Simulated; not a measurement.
The system is SiO2.

```
CELL_PARAMETERS angstrom
4.91656 0.00000 0.00000
-2.45828 4.25786 0.00000
0.00000 0.00000 5.43163
ATOMIC_POSITIONS crystal
Si 0.46880 0.00000 0.66667
Si 0.53120 0.53120 0.00000
Si 0.00000 0.46880 0.33333
O 0.73144 0.14454 0.45218
O 0.85546 0.58690 0.11885
O 0.41310 0.26856 0.78551
O 0.26856 0.41310 0.21449
O 0.58690 0.85546 0.88115
O 0.14454 0.73144 0.54782
```

The cell comes from a database or a generator and needn't be the stable form of this composition.

Base run:

| Quantity | Value |
| --- | --- |
| Program | unnamed code |
| Functional | PBE |
| Potentials or basis | NC |
| Cutoff | 1240 eV |
| Density cutoff | 4960 eV |
| k mesh | 6 × 6 × 5 |
| Occupations | fermi-dirac, width 0.05 eV |
| Spin | no spin polarisation |

Its results: band gap on the k mesh 5.96 eV, indirect (least direct gap 6.26 eV); pressure 5.7 GPa; largest force 0.280 eV/Å.

**Question.** The run is repeated on the same cell with these changes: potentials or basis from NC to SPMS NC; cutoff from 1240 eV to 1034 eV; density cutoff from 4960 eV to 4136 eV. What comes out?

**Answer.** Band gap on the k mesh 5.99 eV, indirect (least direct gap 6.29 eV); pressure 5.0 GPa; largest force 0.241 eV/Å.

Caveats: odd divisions of the mesh miss points on the zone boundary, where band edges often lie, so the gap on the mesh can be too wide (some runs).

Not every run made on this cell is shown here.

Wall time of the runs with 9 atoms in the input: PBE single point, 7.1 s; PBE band structure, 42 s. They ran on 4 threads of Arm Neoverse V2. Launch command: `dft run input.yaml --threads 4 --pin off --max-ram 11264MiB --backend cpu --events-out ev --progress --plain --runs-dir out`. Each time covers all that its run computed. The hosts were shared with other jobs. The program was a development build.
